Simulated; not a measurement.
# TlF (Fmmm): settings compared

The runs below take TlF through single point, with PBEsol, RPBE.

Everything below comes from runs of the program. Logs are shortened: lines on timing, memory, paths and dates and some standing lists are left out, and cuts for length are marked.

### Step 1. The crystal as given

The structure is orthorhombic, space group Fmmm (No. 69). Conventional cell: a = 5.180 Å, b = 5.495 Å, c = 6.080 Å, α = 90.00°, β = 90.00°, γ = 90.00°. Tl (site symmetry mmm) has 4 F at 2.59 to 2.75 Å as nearest neighbours. Around F (site symmetry mmm) lie 4 Tl at 2.59 to 2.75 Å.

### Step 2. Single point, PBEsol

input.yaml

```yaml
crystal:
  lattice:
    - [0.0, 2.7475, 3.04]
    - [2.59, 0.0, 3.04]
    - [2.59, 2.7475, 0.0]
  atoms:
    - { symbol: Tl, position: [0.0, 0.0, 0.0] }
    - { symbol: F, position: [0.5, 0.5, 0.5] }
hamiltonian:
  xc: pbesol
  pseudopotentials: { kind: paw }
kpoints:
  mp_grid: { grid: [8, 8, 8] }
scf:
  occupations: { method: gaussian, width: 0.02 }
output:
  forces: true
  stress: true
  eigenvalues: true
```

Potentials or basis: built-in PAW.

Started as:

```console
$ dft run input.yaml --threads 2 --pin off --max-ram 5632MiB --backend cpu --events-out ev --progress --plain --runs-dir out
```

The log of the run:

```text
Warning: RAYON_NUM_THREADS=2 ignored (pool sized by the plan → 2); use --threads N
Engine: dft, x86_64-unknown-linux-gnu
Pseudopotentials: kind: paw
Pseudopotential: Tl, paw, valence charge 13, recommended cutoff 420 eV (normal), Tl.paw
Pseudopotential: F, paw, valence charge 7, recommended cutoff 420 eV (normal), F.paw
Functional definition: PBEsol
  exchange = pbesol_x
  correlation = pbesol_c
Crystal: 2 atoms, lattice volume = 43.265 Å³
Basis set: ecut = 420 eV, 831 PW (Γ), exchange–correlation on 60×54×54 points (8 copies of the dense FFT grid, shifted against one another)
Bands: 14, of which v1, the nominal top of the filled ones, is band 10 counted from 1 (9 counted from 0)
Symmetry: 8 space group operations
Space group: Fmmm (ITA 69), of the structure as read, at distance tolerance 3.5e-5 Å
k-points: 95 of 512
Non-local potential: Tl, projectors of the file, l = 0: 2, l = 1: 2, l = 2: 2, l = 3: 1
Non-local potential: F, projectors of the file, l = 0: 2, l = 1: 2, l = 2: 1
PAW form: soft (Blöchl's): semilocal exchange-correlation on the pseudo side does not see the compensation charge
PAW frozen core: Tl, regenerated for the run's functional, and the local potential with it (the file was generated under x = pbe(κ = 0.804, μ = 0.2195149727645171), c = pbe(β = 0.06672455060314922))
PAW frozen core: F, regenerated for the run's functional, and the local potential with it (the file was generated under x = pbe(κ = 0.804, μ = 0.2195149727645171), c = pbe(β = 0.06672455060314922))
PAW one-centre angular grid: Tl, 590 points (default); XC on 64 Gauss nodes
PAW one-centre angular grid: F, 110 points (default); XC on 64 Gauss nodes
Initial density: superposition of atomic densities (neutral atoms: chi_scale 0, normalization atom), corrected by the library's trained network
Initial wavefunctions: pseudopotential atomic-orbital guess
Functional: x = pbesol(κ = 0.804, μ = 0.12345679012345678), c = pbesol(β = 0.046)
SCF iter   1: F=—  HF=-12096.494605 eV  |F-HF|=—  |Δ(HF+E_count)|=         —  Δρ=1.26e-2  dr2=5.00e-2  ethr=1.77e-3  ⟨swp⟩=6.0  Hψ=7174  notcnv=0
preconditioner: auto → none  [insulator: Δε(μ)=1.646 eV  Ē_g=15.164 eV  σ=0.020 eV  W_gap=1.00  n_scr=12 (ndim 8)  ℏωp=25.2 eV  f_vac=0.039  D(μ)=0.00/eV (n_scr^D=0)  ε∞_Penn≈3.8]
SCF iter   2: F=—  HF=-12096.489938 eV  |F-HF|=—  |Δ(HF+E_count)|=   4.67e-3  Δρ=1.07e-2  dr2=3.41e-2  ethr=2.50e-4  ⟨swp⟩=2.0  Hψ=3405  notcnv=0
SCF iter   3: F=—  HF=-12096.481317 eV  |F-HF|=—  |Δ(HF+E_count)|=   8.62e-3  Δρ=7.90e-4  dr2=1.40e-4  ethr=1.71e-4  ⟨swp⟩=2.0  Hψ=2346  notcnv=0
SCF iter   4: F=—  HF=-12096.481309 eV  |F-HF|=—  |Δ(HF+E_count)|=   8.68e-6  Δρ=2.74e-4  dr2=1.11e-5  ethr=7.01e-7  ⟨swp⟩=2.6  Hψ=2704  notcnv=0
SCF iter   5: F=—  HF=-12096.481313 eV  |F-HF|=—  |Δ(HF+E_count)|=   4.42e-6  Δρ=1.73e-5  dr2=1.68e-7  ethr=5.55e-8  ⟨swp⟩=2.5  Hψ=2267  notcnv=0
SCF iter   6: F=-12096.481313 eV  HF=-12096.481313 eV  |F-HF|=5.80e-9  |Δ(HF+E_count)|=   1.54e-8  Δρ=6.99e-6  dr2=8.75e-9  ethr=5.00e-10  ⟨swp⟩=4.9  Hψ=5572  notcnv=0
SCF 1 converged in 6 iterations: F = -12096.481313 eV  dr2 = 8.75e-9
SCF converged after 6 iterations
Free energy (F): -12096.481313 eV
Harris-Foulkes:  -12096.481313 eV  (|F-HF|=5.80e-9)
Internal energy: -12096.481313 eV  (E = F + TS)
E sigma→0 (E₀):  -12096.481313 eV
Fermi energy:    6.444118 eV
--- Per-component energies (eV) ---
  E_band       = -50.004570
  E_kinetic    = 537.295520
  E_local      = -1543.718969  (includes V_loc(G=0)·N_el)
  E_nonlocal   = 393.850540
  E_hartree    = 570.929321
  E_xc         = -307.821530
  E_vxc        = -243.742590  (∫ρ·V_xc dr)
  E_paw        = -10208.617715  (= ΣΔE_a)
  E_vpaw       = -335.550387  (= ΣTr[D̂ρ^β])
  E_aug_tail   = 0.002047  (compensation charges beyond the density's cutoff)
  E_ewald      = -1538.481234
  E_core_change = 0.080708  (= ΣΔE_core)
  E_smearing   = -0.000000  (= −TS)
  E_closure    = 0.000000  (closes the sum)
  Σ components = -12096.481313   (vs F -12096.481313, Δ=0.00e0)
--- Forces (eV/Å), atoms counted from 1 ---
  atom   1  Tl     0.00000000     0.00000000     0.00000000
  atom   2  F      0.00000000    -0.00000000    -0.00000000
  max |Σ_I F_I| component: 4.26e-29 eV/Å
--- Stress (GPa, compression-positive) ---
        3.987406      -0.000000       0.000000
       -0.000000       0.316659       0.000000
        0.000000       0.000000      -2.192821
  P = ⅓ Tr σ = 0.7037 GPa (7.037 kbar)
--- Band table (eV; the first three rows and the last of 95) ---
  k-point 0: bands = ["-15.6417", "-4.0626", "-4.0052", "-4.0046", "-3.9960", "-3.8178", "0.4867", "2.5225", "2.7422", "2.9289", "14.1648", "15.4335", "16.2620", "17.5914"]
  k-point 1: bands = ["-15.6295", "-4.0522", "-4.0169", "-3.9956", "-3.9852", "-3.8476", "0.3725", "2.6836", "2.8629", "3.0578", "13.0049", "14.3803", "15.5198", "16.8931"]
  k-point 2: bands = ["-15.5999", "-4.0729", "-4.0451", "-3.9820", "-3.9254", "-3.9039", "0.2188", "2.8767", "2.9318", "3.7791", "10.6310", "13.1538", "14.6187", "16.4726"]
  k-point 94: bands = ["-15.5900", "-4.1327", "-3.9500", "-3.8818", "-3.8280", "-3.7737", "1.7831", "2.2798", "2.5509", "2.5868", "8.5472", "13.1279", "13.5188", "14.9632"]
```

Wall time 2.4 s (2 threads of Intel Xeon Platinum 8259CL at 2.50GHz (Skylake/Cascade Lake), shared host); peak memory 0.4 GiB.

Results:

```yaml
Free_energy: -12096.4813 eV
Pressure: 0.7 GPa
Band_gap_on_the_k_mesh: 1.81 eV, direct
```

Stress tensor (GPa, compression positive):
```
 3.99  0.00  0.00
 0.00  0.32  0.00
 0.00  0.00 -2.19
```

Caveat: the pressure holds a Pulay correction of +0.3 GPa for the finite cutoff; spin-orbit coupling is left out, which as a rule narrows the gap of such compounds by several tenths of an eV; the PAW data sets come from PBE, with cores solved anew for the run's functional, which leaves a small shift of forces and pressure. A k mesh can miss the band edges.

### Step 3. Single point, RPBE

input.yaml, as its differences from that of step 2:

```diff
@@ -9,3 +9,3 @@
 hamiltonian:
-  xc: pbesol
+  xc: rpbe
   pseudopotentials: { kind: paw }
@@ -14,3 +14,3 @@
 scf:
-  occupations: { method: gaussian, width: 0.02 }
+  occupations: { method: gaussian, width: 0.05 }
 output:
```

Potentials or basis: built-in PAW.

Started as:

```console
$ dft run input.yaml --threads 2 --pin off --max-ram 5632MiB --backend cpu --events-out ev --progress --plain --runs-dir out
```

Run time: 2.5 s. Hardware: 2 threads of Intel Xeon Platinum 8259CL at 2.50GHz (Skylake/Cascade Lake), shared host; peak memory 0.42 GiB.

It converged, with:

| Quantity | Value |
| --- | --- |
| Free energy | -12270.1161 eV |
| Pressure | 6.6 GPa |
| Band gap on the k mesh | 2.08 eV, direct |

Stress tensor (GPa, compression positive):
```
11.05  0.00  0.00
 0.00  6.41  0.00
 0.00  0.00  2.45
```

Levels at points of the mesh, in eV from the valence-band top:
| k point | band 7 | band 8 | band 9 | band 10 | band 11 | band 12 | band 13 | band 14 |
| --- | --- | --- | --- | --- | --- | --- | --- | --- |
| (0.00, 0.00, 0.00) | -4.93 | -2.98 | -2.77 | -2.59 | 8.68 | 9.96 | 10.80 | 12.54 |
| (0.00, 0.00, -0.50) | -5.28 | -2.54 | -2.41 | 0.00 | 2.08 | 6.63 | 8.25 | 11.28 |
| (0.00, -0.50, -0.50) | -3.91 | -3.31 | -2.91 | -2.31 | 4.70 | 6.22 | 6.69 | 8.55 |
| (-0.50, 0.00, -0.50) | -3.82 | -3.43 | -2.79 | -2.48 | 4.09 | 6.60 | 7.46 | 9.10 |
| (-0.50, -0.50, 0.00) | -3.66 | -3.21 | -2.95 | -2.90 | 3.20 | 7.74 | 8.14 | 9.84 |

Caveat: spin-orbit coupling is left out, which as a rule narrows the gap of such compounds by several tenths of an eV; the PAW data sets come from PBE, with cores solved anew for the run's functional, which leaves a small shift of forces and pressure.
